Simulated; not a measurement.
# As2Ru (Anduoite) (Pnnm): reference runs

How does As2Ru (Anduoite) come out in PBE? The cell is run as given and disturbed.

All numbers are computed with an electronic-structure code; they aren't measurements. Logs are shortened: lines on timing, memory, paths and dates and some standing lists are left out, and cuts for length are marked.

## Step 1: The structure

It takes space group Pnnm (No. 58, orthorhombic). Conventional cell: a = 5.428 Å, b = 6.183 Å, c = 2.969 Å, α = 90.00°, β = 90.00°, γ = 90.00°. Ru (site symmetry 2/m) is surrounded by 6 As at 2.45 to 2.47 Å. Around As (site symmetry m) lie 3 Ru at 2.45 to 2.47 Å and 1 As at 2.48 Å.

## Step 2: Single point, PBE

input.yaml

```yaml
crystal:
  lattice:
    - [5.4279, 0.0, 0.0]
    - [0.0, 6.1834, 0.0]
    - [0.0, 0.0, 2.9685]
  atoms:
    - { symbol: Ru, position: [0.5, 0.5, 0.5] }
    - { symbol: Ru, position: [0.0, 0.0, 0.0] }
    - { symbol: As, position: [0.33, 0.8666, 0.5] }
    - { symbol: As, position: [0.67, 0.1334, 0.5] }
    - { symbol: As, position: [0.83, 0.6334, 0.0] }
    - { symbol: As, position: [0.17, 0.3666, 0.0] }
hamiltonian:
  xc: pbe
  pseudopotentials: { kind: paw }
kpoints:
  mp_grid: { grid: [5, 5, 9] }
scf:
  occupations: { method: fermi_dirac, width: 0.05 }
output:
  forces: true
  stress: true
  eigenvalues: true
  write_density: true
  write_potential: true
  elf: true
  volumetric_format: npy
```

Potentials or basis: built-in PAW.

Command:

```sh
$ dft run input.yaml --threads 2 --pin off --max-ram 5120MiB --backend cpu --events-out ev --progress --plain --runs-dir out
```

What it wrote:

```text
Warning: RAYON_NUM_THREADS=2 ignored (pool sized by the plan → 2); use --threads N
Engine: dft, aarch64-unknown-linux-gnu
Pseudopotentials: kind: paw
Pseudopotential: Ru, paw, valence charge 16, recommended cutoff 420 eV (normal), Ru.paw
Pseudopotential: As, paw, valence charge 15, recommended cutoff 420 eV (normal), As.paw
Functional definition: PBE
  parameter kappa = 0.804
  parameter beta = 0.06672455060314922
  exchange = pbe_x(kappa = kappa, mu = beta*pi^2/3)
  correlation = pbe_c(beta = beta)
Crystal: 6 atoms, lattice volume = 99.631 Å³
Basis set: ecut = 420 eV, 1963 PW (Γ), exchange–correlation on 80×90×40 points (8 copies of the dense FFT grid, shifted against one another)
Bands: 56, of which v1, the nominal top of the filled ones, is band 46 counted from 1 (45 counted from 0)
Symmetry: 8 space group operations
Space group: Pnnm (ITA 58), of the structure as read, at distance tolerance 4.6e-5 Å
k-points: 45 of 225
Non-local potential: Ru, projectors of the file, l = 0: 3, l = 1: 2, l = 2: 2, l = 3: 1
Non-local potential: As, projectors of the file, l = 0: 2, l = 1: 2, l = 2: 3, l = 3: 1
PAW form: soft (Blöchl's): semilocal exchange-correlation on the pseudo side does not see the compensation charge
PAW one-centre angular grid: Ru, 590 points (default); XC on 64 Gauss nodes
PAW one-centre angular grid: As, 590 points (default); XC on 64 Gauss nodes
Initial density: superposition of atomic densities (neutral atoms: chi_scale 0, normalization atom), corrected by the library's trained network
Initial wavefunctions: pseudopotential atomic-orbital guess
Functional: x = pbe(κ = 0.804, μ = 0.2195149727645171), c = pbe(β = 0.06672455060314922)
SCF iter   1: F=—  HF=-31184.163510 eV  |F-HF|=—  |Δ(HF+E_count)|=         —  Δρ=3.20e-3  dr2=9.30e-3  ethr=1.77e-3  ⟨swp⟩=5.8  Hψ=8566  notcnv=0  defer=3
preconditioner: auto → Resta (q_TF=auto, 2.692 Å⁻¹)  ε∞=7.5  [insulator: Δε(μ)=0.568 eV  Ē_g=8.774 eV  σ=0.050 eV  W_gap=0.99  n_scr=38 (ndim 8)  ℏωp=22.3 eV  f_vac=0.000  D(μ)=0.01/eV (n_scr^D=0)  ε∞_Penn≈7.5]
SCF iter   2: F=—  HF=-31184.165279 eV  |F-HF|=—  |Δ(HF+E_count)|=   1.77e-3  Δρ=1.57e-3  dr2=2.42e-3  ethr=1.01e-5  ⟨swp⟩=2.0  Hψ=4124  notcnv=0  defer=37
SCF iter   3: F=—  HF=-31184.165322 eV  |F-HF|=—  |Δ(HF+E_count)|=   4.26e-5  Δρ=2.52e-4  dr2=7.18e-5  ethr=2.63e-6  ⟨swp⟩=2.2  Hψ=3568  notcnv=0  defer=37
SCF iter   4: F=—  HF=-31184.165339 eV  |F-HF|=—  |Δ(HF+E_count)|=   1.70e-5  Δρ=6.59e-5  dr2=5.07e-6  ethr=7.81e-8  ⟨swp⟩=2.6  Hψ=4532  notcnv=0  defer=37
SCF iter   5: F=—  HF=-31184.165339 eV  |F-HF|=—  |Δ(HF+E_count)|=   5.22e-7  Δρ=2.74e-5  dr2=7.24e-7  ethr=5.51e-9  ⟨swp⟩=2.0  Hψ=4107  notcnv=0  defer=37
SCF iter   6: F=-31184.165339 eV  HF=-31184.165339 eV  |F-HF|=3.52e-8  |Δ(HF+E_count)|=   2.38e-7  Δρ=1.07e-5  dr2=9.91e-8  ethr=1.09e-10  ⟨swp⟩=10.3  Hψ=18523  notcnv=0
SCF 1 converged in 6 iterations: F = -31184.165339 eV  dr2 = 9.91e-8
SCF converged after 6 iterations
Free energy (F): -31184.165339 eV
Harris-Foulkes:  -31184.165339 eV  (|F-HF|=3.52e-8)
Internal energy: -31184.165191 eV  (E = F + TS)
E sigma→0 (E₀):  -31184.165265 eV
Entropy (-TS):   -0.000149 eV (-0.025 meV/atom)
Fermi energy:    15.488964 eV
--- Per-component energies (eV) ---
  E_band       = -966.796538
  E_kinetic    = 1449.342935
  E_local      = -8877.225976  (includes V_loc(G=0)·N_el)
  E_nonlocal   = -1991.222126
  E_hartree    = 4387.297579
  E_xc         = -701.577830
  E_vxc        = -800.682170  (∫ρ·V_xc dr)
  E_paw        = -14266.542743  (= ΣΔE_a)
  E_vpaw       = 478.399762  (= ΣTr[D̂ρ^β])
  E_aug_tail   = -0.000356  (compensation charges beyond the density's cutoff)
  E_ewald      = -11184.236673
  E_smearing   = -0.000149  (= −TS)
  E_closure    = -0.000000  (closes the sum)
  Σ components = -31184.165339   (vs F -31184.165339, Δ=0.00e0)
--- Forces (eV/Å), atoms counted from 1 ---
  atom   1  Ru     0.00000000     0.00000000     0.00000000
  atom   2  Ru     0.00000000     0.00000000     0.00000000
  atom   3  As     0.03134011    -0.15606952     0.00000000
  atom   4  As    -0.03134011     0.15606952     0.00000000
  atom   5  As     0.03134011     0.15606952     0.00000000
  atom   6  As    -0.03134011    -0.15606952     0.00000000
  max |Σ_I F_I| component: 2.78e-17 eV/Å
--- Stress (GPa, compression-positive) ---
        5.918429       0.000000       0.000000
        0.000000       4.823741       0.000000
        0.000000       0.000000       5.372890
  P = ⅓ Tr σ = 5.3717 GPa (53.717 kbar)
--- Band table (eV; the first three rows and the last of 45) ---
  k-point 0: bands = ["-56.8772", "-56.8769", "-27.0269", "-27.0269", "-26.9231", "-26.9221", "-26.7473", "-26.7471", "-20.2137", "-20.2117", "-20.1686", "-20.1642", "-20.1523", "-20.1516", "-20.1369", "-20.1338", "-20.0926", "-20.0898", "-20.0846", "-20.0844", "-20.0765", "-20.0739", "-20.0716", "-20.0712", "-20.0444", "-20.0393", "-20.0166", "-20.0144", "1.3609", "3.1980", "4.8635", "5.3042", "9.0993", "9.9886", "10.8464", "11.7166", "11.7588", "12.4973", "12.6974", "13.2884", "13.5600", "13.5662", "14.1947", "14.7222", "14.8525", "14.9778", "17.4011", "17.9535", "19.0872", "19.1310", "19.6323", "21.4692", "21.5861", "22.0188", "22.2715", "23.9449"]
  k-point 1: bands = ["-56.8752", "-56.8749", "-27.0240", "-27.0240", "-26.9487", "-26.9478", "-26.7448", "-26.7447", "-20.2102", "-20.2083", "-20.1702", "-20.1660", "-20.1479", "-20.1472", "-20.1373", "-20.1345", "-20.0930", "-20.0906", "-20.0865", "-20.0862", "-20.0748", "-20.0739", "-20.0716", "-20.0698", "-20.0439", "-20.0390", "-20.0165", "-20.0146", "1.5536", "3.3601", "4.9866", "5.4026", "9.3073", "10.2203", "11.0598", "11.4556", "11.9051", "12.2507", "12.6170", "13.2842", "13.7555", "13.7642", "14.1632", "14.5426", "14.6078", "14.7880", "16.4299", "17.9242", "18.0035", "19.1104", "19.9348", "20.8009", "20.8328", "21.6917", "21.9377", "24.2725"]
  k-point 2: bands = ["-56.8701", "-56.8698", "-27.0168", "-27.0168", "-27.0133", "-27.0124", "-26.7386", "-26.7385", "-20.2016", "-20.2000", "-20.1740", "-20.1706", "-20.1384", "-20.1368", "-20.1363", "-20.1360", "-20.0939", "-20.0925", "-20.0911", "-20.0907", "-20.0740", "-20.0717", "-20.0703", "-20.0662", "-20.0425", "-20.0385", "-20.0164", "-20.0151", "2.1156", "3.8113", "5.3290", "5.6686", "9.8733", "10.8865", "10.9513", "11.4946", "11.8250", "11.8613", "12.3941", "12.9534", "13.4620", "13.9731", "14.0547", "14.3468", "14.3692", "14.4739", "15.7312", "16.3991", "17.9000", "18.5246", "18.8196", "20.0564", "20.6690", "21.4043", "22.5920", "23.0678"]
  k-point 44: bands = ["-56.8604", "-56.8604", "-27.1327", "-27.1327", "-27.0032", "-27.0032", "-26.7270", "-26.7270", "-20.1863", "-20.1862", "-20.1772", "-20.1771", "-20.1444", "-20.1443", "-20.1162", "-20.1162", "-20.1015", "-20.1013", "-20.0915", "-20.0913", "-20.0743", "-20.0741", "-20.0579", "-20.0577", "-20.0376", "-20.0374", "-20.0181", "-20.0180", "4.2440", "4.3028", "6.3521", "6.4203", "9.5704", "9.6240", "10.3543", "10.4869", "11.4893", "11.7581", "12.1219", "12.4897", "13.2349", "13.5677", "13.8434", "13.8661", "14.9819", "15.0309", "16.4365", "16.5698", "18.0537", "18.1457", "18.8916", "19.3330", "20.2241", "20.9158", "21.6633", "22.0679"]
```

Wall time 9.9 s (2 threads of Arm Neoverse V1, shared host); peak memory 0.49 GiB.

Results:

```
Free energy            : -31184.1653 eV
Pressure               : 5.4 GPa
Largest force          : 0.159 eV/Å
Band gap on the k mesh : 0.56 eV, indirect (least direct gap 0.87 eV)
```

Forces in eV/Å, atoms in the order of the input:
```
Ru   0.000  0.000  0.000
Ru   0.000  0.000  0.000
As   0.031 -0.156  0.000
As  -0.031  0.156  0.000
As   0.031  0.156  0.000
As  -0.031 -0.156  0.000
```

Levels at points of the mesh, in eV from the valence-band top:
| k point | band 44 | band 45 | band 46 | band 47 | band 48 | band 49 |
| --- | --- | --- | --- | --- | --- | --- |
| (0.00, 0.00, 0.00) | -0.45 | -0.32 | -0.19 | 2.23 | 2.79 | 3.92 |

Caveat: odd divisions of the mesh miss points on the zone boundary, where band edges often lie, so the gap on the mesh can be too wide.

## Step 3: Single point, PBE (atoms moved at random, drawn with an rms of 0.05 Å)

input.yaml

```yaml
crystal:
  lattice:
    - [5.4279, 0.0, 0.0]
    - [0.0, 6.1834, 0.0]
    - [0.0, 0.0, 2.9685]
  atoms:
    - { symbol: Ru, position: [0.495408, 0.49637, 0.50177] }
    - { symbol: Ru, position: [0.001987, -0.00014, 0.022235] }
    - { symbol: As, position: [0.334055, 0.868667, 0.4783] }
    - { symbol: As, position: [0.662458, 0.13846, 0.499215] }
    - { symbol: As, position: [0.8312, 0.636273, 0.008412] }
    - { symbol: As, position: [0.173814, 0.363546, -0.001384] }
hamiltonian:
  xc: pbe
  pseudopotentials: { kind: paw }
kpoints:
  mp_grid: { grid: [5, 5, 9] }
scf:
  occupations: { method: fermi_dirac, width: 0.05 }
output:
  forces: true
  stress: true
  eigenvalues: true
```

Potentials or basis: built-in PAW.

Command:

```sh
$ dft run input.yaml --threads 2 --pin off --max-ram 5120MiB --backend cpu --events-out ev --progress --plain --runs-dir out
```

What it wrote:

```text
Warning: RAYON_NUM_THREADS=2 ignored (pool sized by the plan → 2); use --threads N
Engine: dft, aarch64-unknown-linux-gnu
Pseudopotentials: kind: paw
[... 69 lines left out ...]
  k-point 1: bands = ["-56.8905", "-56.8436", "-27.0311", "-26.9914", "-26.9603", "-26.8937", "-26.7853", "-26.7302", "-20.2441", "-20.2045", "-20.1871", "-20.1646", "-20.1518", "-20.1459", "-20.1331", "-20.1248", "-20.1104", "-20.1071", "-20.1024", "-20.0881", "-20.0842", "-20.0533", "-20.0508", "-20.0492", "-20.0475", "-20.0258", "-20.0169", "-19.9939", "1.5424", "3.3768", "4.9496", "5.4305", "9.3210", "10.2048", "11.0976", "11.5087", "11.8693", "12.2107", "12.5958", "13.2980", "13.7464", "13.8728", "14.1385", "14.5458", "14.6250", "14.7784", "16.4475", "17.8796", "18.0655", "19.0864", "19.9685", "20.7160", "20.8060", "21.7252", "22.0673"]
  k-point 2: bands = ["-56.8854", "-56.8386", "-27.0327", "-27.0161", "-26.9910", "-26.9509", "-26.7791", "-26.7241", "-20.2357", "-20.2082", "-20.1781", "-20.1560", "-20.1542", "-20.1475", "-20.1364", "-20.1143", "-20.1124", "-20.1069", "-20.0981", "-20.0905", "-20.0872", "-20.0542", "-20.0499", "-20.0489", "-20.0462", "-20.0258", "-20.0162", "-19.9937", "2.1015", "3.8246", "5.3009", "5.7082", "9.8706", "10.8690", "11.0092", "11.4785", "11.8058", "11.8617", "12.4197", "12.9798", "13.4222", "14.0152", "14.0425", "14.3418", "14.3901", "14.5020", "15.7298", "16.4018", "17.8958", "18.4621", "18.8179", "20.0258", "20.6639", "21.4894", "22.5496"]
  k-point 112: bands = ["-56.8905", "-56.8436", "-27.0312", "-26.9915", "-26.9603", "-26.8937", "-26.7853", "-26.7302", "-20.2433", "-20.2048", "-20.1860", "-20.1650", "-20.1523", "-20.1451", "-20.1335", "-20.1257", "-20.1098", "-20.1084", "-20.1004", "-20.0883", "-20.0846", "-20.0558", "-20.0498", "-20.0475", "-20.0464", "-20.0277", "-20.0149", "-19.9964", "2.3189", "2.9354", "4.5467", "4.7297", "9.6171", "9.8965", "11.2398", "12.0383", "12.2235", "12.4827", "12.7932", "13.2675", "13.6973", "13.8627", "14.2444", "14.5391", "14.7893", "14.9441", "17.5517", "18.1089", "18.5986", "18.8472", "19.1423", "19.6407", "19.9883", "20.8114", "22.4961"]
```

Wall time 31 s (2 threads of Arm Neoverse V1, shared host); peak memory 0.67 GiB.

What came out:

- Free energy: -31184.0677 eV
- Pressure: 5.6 GPa
- Largest force: 1.001 eV/Å
- Band gap on the k mesh: 0.55 eV, indirect (least direct gap 0.87 eV)

Forces on the atoms (eV/Å):
```
Ru   0.554  0.742 -0.018
Ru  -0.480  0.245 -0.844
As  -0.289 -0.397  0.583
As   0.818 -0.361  0.134
As  -0.031 -0.240 -0.026
As  -0.572  0.011  0.171
```

Caveat: odd divisions of the mesh miss points on the zone boundary, where band edges often lie, so the gap on the mesh can be too wide.
